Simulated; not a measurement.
Working through an optical spectrum of Al₂O₃, space group R3m

Computed with the DFT code, driven from Python.

Run as a notebook:

In [1]:
```python
import dft as az
import numpy as np

FUNCTIONAL = "pbesol"
CUTOFF_EV = 470
FILLING = "Gaussian"
```

In [2]:
```python
system = (
    az.Lattice.of((1.500843, 0.866512, 5.766714), (-1.500843, 0.866512, 5.766714), (0.0, -1.733025, 5.766714))
    .atom("Al", (0.807061, 0.807061, 0.807061))
    .atom("Al", (0.30674, 0.30674, 0.30674))
    .atom("O", (0.971827, 0.971827, 0.971827))
    .atom("O", (0.417876, 0.417876, 0.417876))
    .atom("O", (0.193495, 0.193495, 0.193495))
)
```

In [3]:
```python
calc = system.calculation()
calc = calc.functional(FUNCTIONAL)
calc = calc.basis(CUTOFF_EV)
calc = calc.kpoints(8).occupations(FILLING)
calc = calc.optics(energy_step=0.05, nscf_kmesh=(10, 10, 10))
outcome = calc.run(threads=1)
spectra = outcome.optics()
energy, filling = np.asarray(spectra.photon_energy_ev), spectra.band_filling
gapped = filling.kind == "insulating"
eps1 = np.asarray(filling.eps1 if gapped else filling.eps1_interband)[:3].mean(axis=0)
eps2 = np.asarray(filling.eps2 if gapped else filling.eps2_interband)[:3].mean(axis=0)
print("filling:", filling.kind, "- valid up to", round(spectra.valid_up_to_ev, 2), "eV,", spectra.n_bands, "bands")
top = min(10, spectra.valid_up_to_ev)
# mean of xx, yy and zz; between bands only where the bands are partly filled
print("E (eV)    eps1      eps2")
for e in np.arange(0.5, top + 0.01, 0.5):
    print(f"{e:5.1f} {np.interp(e, energy, eps1):9.3f} {np.interp(e, energy, eps2):9.3f}")
if gapped:
    print("eps_inf, bands beyond those summed included:", np.round(filling.eps_inf[:3], 3))
print("f-sum electrons:", np.round(filling.get("f_sum_n_eff"), 3))
```
```text
filling: insulating - valid up to 11.48 eV, 17 bands
E (eV)    eps1      eps2
  0.5     2.640     0.000
  1.0     2.654     0.000
  1.5     2.677     0.000
  2.0     2.712     0.000
  2.5     2.760     0.000
  3.0     2.826     0.000
  3.5     2.918     0.000
  4.0     3.067     0.000
  4.5     3.238     0.149
  5.0     3.391     0.228
  5.5     3.549     0.600
  6.0     3.475     0.790
  6.5     3.469     0.922
  7.0     3.522     0.945
  7.5     3.765     1.398
  8.0     3.348     1.442
  8.5     3.743     1.401
  9.0     4.246     1.896
  9.5     4.015     3.100
 10.0     3.762     3.064
eps_inf, bands beyond those summed included: [3.462 3.462 3.283]
f-sum electrons: [7.225 7.225 5.859]
```

Averages over directions belong to no single polarisation, least of all in layered crystals. This cell is a computed structure, which may not be the phase found in nature. Independent-particle spectra on Kohn-Sham bands hold no excitons, and semilocal gaps are too small. Wall time of the script: 73 s on 1 thread of Arm Neoverse V1 (shared host), peak memory 0.7 GiB.
